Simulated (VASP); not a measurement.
# Oxides: electron localisation function

PBE, electron localisation function, VASP 6.6.1. Cutoff, mesh and other numerical settings are chosen for each system.

| System | Space group | k mesh | Largest ELF farther than 0.7 Å from a nucleus |
|---|---|---|---|
| TiO₂ | P4_2/mnm | 9 × 9 × 13 | 0.822 |
| SnO₂ | P4_2/mnm | 8 × 8 × 12 | 0.853 |
| BaTiO₃ | R3m | 10 × 10 × 10 | 0.887 |
| PbO₂ | P4_2/mnm | 8 × 8 × 11 | 0.863 |
| SiO₂ | P3_121 | 9 × 9 × 7 | 0.860 |
| SiO₂ | P3_221 | 9 × 9 × 7 | 0.863 |

## Input for BaTiO₃ (R3m)

INCAR:
```
SYSTEM = BaTiO3
PREC = Accurate ; ENCUT = 750
EDIFF = 1E-7 ; ISMEAR = 0
SIGMA = 0.02 ; LASPH = .True.
LREAL = .False. ; ALGO = Normal
NELM = 120 ; LWAVE = .False.
LCHARG = .False. ; NBANDS = 28
GGA = PE ; LMAXMIX = 4
LELF = .True. ; NPAR = 1
```

KPOINTS:
```
Automatic mesh
0
Gamma
  10 10 10
  0 0 0
```

POSCAR:
```
BaTiO3
1.0
    2.8273666084      1.6323808724      2.3183934932
   -2.8273666084      1.6323808724      2.3183934932
    0.0000000000     -3.2647617449      2.3183934932
Ba Ti O
1 1 3
Direct
    0.0000000000      0.0000000000      0.0000000000
    0.4845000000      0.4845000000      0.4845000000
    0.5086000000      0.0175000000      0.5086000000
    0.0175000000      0.5086000000      0.5086000000
    0.5086000000      0.5086000000      0.0175000000
```

Commands:
```
cat potpaw_PBE.64/Ba_sv/POTCAR potpaw_PBE.64/Ti_sv/POTCAR potpaw_PBE.64/O/POTCAR > POTCAR
mpirun -np 4 vasp_std > vasp.out
```

Run times: 6 timed runs behind this (inputs of 5 to 9 atoms) took 37 to 72 s of wall time each (median 57 s), on 4 MPI ranks of Intel Xeon 6975P-C (Granite Rapids). The hosts were shared with other jobs.
